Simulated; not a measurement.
Computed properties of CaCd2Sb2

```xyz
5
Lattice="4.6490 0.0000 0.0000 -2.3245 4.0262 0.0000 0.0000 0.0000 7.5970" Properties=species:S:1:pos:R:3 pbc="T T T"
Ca    0.0000    0.0000    0.0000
Cd    0.0000    2.6841    4.7838
Cd    2.3245    1.3421    2.8132
Sb    0.0000    2.6841    1.8134
Sb    2.3245    1.3421    5.7836
```

Atom numbers follow the list: Ca1, Cd2, Cd3, Sb4, Sb5.

The cell is COD entry 7221360, as deposited and not checked against the literature; nothing was relaxed.

Spin–orbit coupling is left out, though it moves levels of the heavy atoms by tenths of an eV or more.

All numbers are computed: DFT, PBE, all-electron LAPW, scalar-relativistic; DFT, PBE, PAW with the program's default frozen-core files, scalar-relativistic.

For LAPW: a Γ-centred 9×9×5 k mesh, Fermi–Dirac smearing of 0.08 eV, basis error target 0.5 meV/atom, no spin polarisation. PAW takes a cutoff of 420 eV at this cell. The runs share mesh, smearing and spin set-up. Values come from LAPW unless marked.

```json
{
 "Bader charges (from the PAW run)": "Ca1 +1.37, Cd2 +0.27, Sb4 -0.96 e",
 "Band gap": "0.19 eV, indirect from Γ to the line Γ–A (0, 0, 0.5) (so small a gap may close at points that the mesh and path miss)",
 "Löwdin charges (with 0.76 e of the cell spilling out of the atomic basis, so their sizes and signs hang on that basis)": "Ca1 1.55, Cd2 1.12, Sb4 -1.51 e",
 "Largest force": "0.237 eV/Å on Sb4",
 "Volume per atom": "28.44 Å³"
}
```

Task: Give the computed value. Pressure at this cell.

Result: 1.92 GPa.

Task: Predict this quantity. Smallest direct gap on the path.

Result: 0.30 eV.

Task: Predict this quantity. Stress xx, yy, zz (compression positive).

Result: 2.06, 2.06, 1.64 GPa.

Time and hardware: of two timed runs behind this (inputs of 5 atoms), the shorter needed 32 s of wall time and the longer 2.1 min, on 2 threads (processor not recorded). The program was a development build.
